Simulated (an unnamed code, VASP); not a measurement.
**CsH in VASP and in the unnamed code**

```
Cs H
1.0
     0.00000    3.21650    3.21650
     3.21650    0.00000    3.21650
     3.21650    3.21650    0.00000
Cs H
1 1
Direct
  0.00000 0.00000 0.00000
  0.50000 0.50000 0.50000
```

Alike in both runs: functional PBE; k mesh 8 × 8 × 8; occupations gaussian, width 0.02 eV; no spin polarisation.

The unnamed code relaxed the structure, and its values are those at the end. VASP's run is a single point on that final structure, the one shown.

|  | VASP | unnamed code |
| --- | --- | --- |
| version | VASP 6.6.1 | unnamed code |
| potentials or method | VASP PAW PBE potentials, release 64 (Cs_sv, H) | scalar-relativistic, plane waves, PAW |
| plane-wave cutoff (eV) | 520 | 420 |
| valence electrons in the cell | 10 | 10 |

VASP gave:

```
gap on the k mesh at the Fermi level (eV) : 2.34
least direct gap on the mesh (eV)         : 2.34
pressure (GPa)                            : 0.0
```

Q: Which values does the unnamed code return?

A: gap on the k mesh at the Fermi level (eV): 2.36; least direct gap on the mesh (eV): 2.36; pressure (GPa): 0.0.

With one functional, cell and mesh, what is left measures potentials, basis and numerics.

Caveats: spin-orbit coupling is left out, which moves the levels of the heavy elements. Expect the measured gap to be larger: semilocal functionals such as PBE lack the derivative discontinuity. A k mesh can miss the band edges.

Run times:

|  | VASP | unnamed code |
| --- | --- | --- |
| wall time | not given | 30 s |
| run on | 1 core | 1 thread |
| processor | Intel Xeon Platinum 8488C (Sapphire Rapids) | AMD EPYC 7571 |
| launch command | `mpirun -np 1 vasp_std > vasp.out` | `dft run input.yaml --threads 1 --pin off --max-ram 2560MiB --backend cpu --events-out ev --progress --plain --runs-dir out` |

Each run was timed once on a shared host, so it is rough. The unnamed code's time covers its whole relaxation, of 4 steps. The unnamed code was a development build.
